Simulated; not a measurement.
Runs of the program on InTe. The structure is cubic, space group Fm-3m (No. 225). Conventional cell: a = 6.160 Å, b = 6.160 Å, c = 6.160 Å, α = 90.00°, β = 90.00°, γ = 90.00°. Te (site symmetry m-3m) is surrounded by 6 In at 3.08 Å. In (site symmetry m-3m) has 6 Te at 3.08 Å as nearest neighbours.

| task | level | cell | k mesh | points for each segment of the path | q mesh | gap on the mesh (eV) | pressure (GPa) | V0 of scaled cells (Å³/atom) | B0 (GPa) |
| --- | --- | --- | --- | --- | --- | --- | --- | --- | --- |
| band structure | PBEsol | as given | 8 × 8 × 8 | 14 | - | none | 0.1 | - | - |
| equation of state | LDA | as given | 8 × 8 × 8 | - | - | - | - | 28.44 | (a) |
| relaxation of cell and atoms | BLYP | relaxed | 8 × 8 × 8 | - | - | - | 0.0 | - | - |
| phonons | PBEsol | as given | 6 × 6 × 6 | 8 | 2 × 2 × 2 | none | - | - | - |
| equation of state | RPBE+D4 | as given | 8 × 8 × 8 | - | - | - | - | 29.40 | (b) |

Alike in all rows: potentials or basis built-in PAW; no spin polarisation; cutoff (eV) 420; smearing fermi-dirac 0.05 eV.

Q: Estimate the missing entries.

A: (a) 52; (b) 46.

Caveats: the PAW data sets come from PBE, with cores solved anew for the run's functional, which leaves a small shift of forces and pressure (some runs); spin-orbit coupling is left out, which moves the levels of the heavy elements (some runs); the volume moved by over 15 % (some runs); the plane-wave basis is chosen anew once the cell has moved, so the energies of steps on either side of that aren't comparable (some runs); the volume moved by +17 % from the deposited cell, more than functionals usually miss (some runs); the potentials were made for another functional, which shifts forces and pressure (some runs).

A k mesh can miss the band edges, and the runs leave out spin-orbit coupling on In, Te.

A gap of «none» marks a metal or a gap under the smearing width.

Runs at the PBE level aren't shown here.

Wall-clock times: PBEsol band structure (2 atoms), 2.6 s; BLYP cell relaxation (2 atoms), 4.3 s; LDA equation of state (2 atoms), 7.7 s; RPBE+D4 equation of state (2 atoms), 8.5 s; PBEsol phonon run, 20 s. They ran on 2 threads of Arm Neoverse V2. Launch command of the longest: `dft run input.yaml --threads 2 --pin off --max-ram 5120MiB --backend cpu --events-out ev --progress --plain --runs-dir out`. Each time covers all that its run computed. The hosts were shared, and the program was a development build.
